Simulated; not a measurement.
KMgF3: the effect of target pressure

KMgF3:

```
K Mg F
1.0
     3.98590    0.00000    0.00000
     0.00000    3.98590    0.00000
     0.00000    0.00000    3.98590
K Mg F
1 1 3
Direct
  0.50000 0.50000 0.50000
  0.00000 0.00000 0.00000
  0.00000 0.00000 0.50000
  0.00000 0.50000 0.00000
  0.50000 0.00000 0.00000
```

Alike in all runs:

```yaml
Program: an electronic-structure code
Task: relaxation of cell and atoms
Functional: PBEsol
Potentials_or_basis: built-in PAW
Cutoff: "420 eV (not typed: the program's choice for these potentials)"
k_mesh: 7 × 7 × 7
Occupations: fermi-dirac, width 0.05 eV
Spin: no spin polarisation
```

Each run relaxes the cell or the atoms first.

```csv
target pressure,relaxed volume (Å³/atom),gap on the mesh (eV)
0 GPa,12.71,7.15
2 GPa,?,?
5 GPa,11.97,7.61
10 GPa,11.41,8.00
20 GPa,10.59,8.66
30 GPa,10.00,9.22
```

What does the run with target pressure 2 GPa give?

Relaxed volume 12.39 Å³/atom; gap on the mesh 7.34 eV.

Worked out: In Murnaghan's law V^(-B') rises as a straight line in P. The other rows fit best with B' = 4.1, V0 = 12.71 Å³/atom and B0 = 74 GPa, which gives 12.39 Å³/atom at 2 GPa, against the run's 12.39. A parabola through the other rows of the gap on the mesh, of slope 0.0875 eV per GPa there, gives 7.34 eV, against the run's 7.34.

Caveats: odd divisions of the mesh miss points on the zone boundary, where band edges often lie, so the gap on the mesh can be too wide; the plane-wave basis is chosen anew once the cell has moved, so the energies of steps on either side of that aren't comparable; the PAW data sets come from PBE, with cores solved anew for the run's functional, which leaves a small shift of forces and pressure; the volume moved by over 15 % (some runs).

A k mesh can miss the band edges.

Run times: 6 timed runs behind this (PBEsol cell relaxation; inputs of 5 atoms) took 11 to 19 s of wall time each (median 16 s), on one thread of Intel Xeon at 2.3 GHz. Launch command: `dft run input.yaml --threads 1 --pin off --max-ram 3584MiB --backend cpu --events-out ev --progress --plain --runs-dir out`. The hosts were shared, and the program was a development build.
